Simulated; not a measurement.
Crystal: CuO.

```
Cu O
1.0
     4.16094    0.00000    0.00000
     0.00000    4.16094    0.00000
     0.00000    0.00000    3.88764
Cu O
3 3
Direct
  0.50000 0.00000 0.50000
  0.00000 0.50000 0.50000
  0.00000 0.00000 0.00000
  0.00000 0.00000 0.50000
  0.50000 0.00000 0.00000
  0.00000 0.50000 0.00000
```

Measurements of this composition are mostly on another form, of space group No. 15.

Base run:

```yaml
Program: an electronic-structure code
Functional: r2SCAN
Potentials_or_basis: built-in PAW
Cutoff: "500 eV (not typed: the program's choice for these potentials)"
k_mesh: 7 × 7 × 7
Occupations: fermi-dirac, width 0.05 eV
Spin: no spin polarisation
```

Its results: band gap on the k mesh none (metal or under the smearing width); pressure -4.8 GPa.

Question: After a change of settings the same cell gave: band gap on the k mesh none (metal or under the smearing width); pressure 7.5 GPa. Which change was it?
A. functional from r2SCAN to PBE; cutoff from 500 eV (not typed: the program's choice for these potentials) to 420 eV (not typed: the program's choice for these potentials); k mesh from 7 × 7 × 7 to 11 × 11 × 12
B. functional from r2SCAN to BLYP; cutoff from 500 eV (not typed: the program's choice for these potentials) to 420 eV (not typed: the program's choice for these potentials)
C. functional from r2SCAN to PBE; cutoff from 500 eV (not typed: the program's choice for these potentials) to 420 eV (not typed: the program's choice for these potentials)
D. functional from r2SCAN to PBE; cutoff from 500 eV (not typed: the program's choice for these potentials) to 300 eV

Answer: B.

Caveats: an odd number of electrons without spin polarisation forces a metal; a magnetic or distorted state may lie lower; the run has no spin polarisation; semilocal functionals often make such compounds metallic where correlation or magnetic order opens a gap, which also shifts bond lengths; the PAW data sets come from PBE, with cores solved anew for the run's functional, which leaves a small shift of forces and pressure.

Cost: 10 timed runs behind this (inputs of 6 atoms) took 3.5 to 22 s of wall time each (median 13 s), on 2 threads of Arm Neoverse V1 or Arm Neoverse V2. Launch command: `dft run input.yaml --threads 2 --pin off --max-ram 5632MiB --backend cpu --events-out ev --progress --plain --runs-dir out`. The hosts were shared with other jobs. The program was a development build.
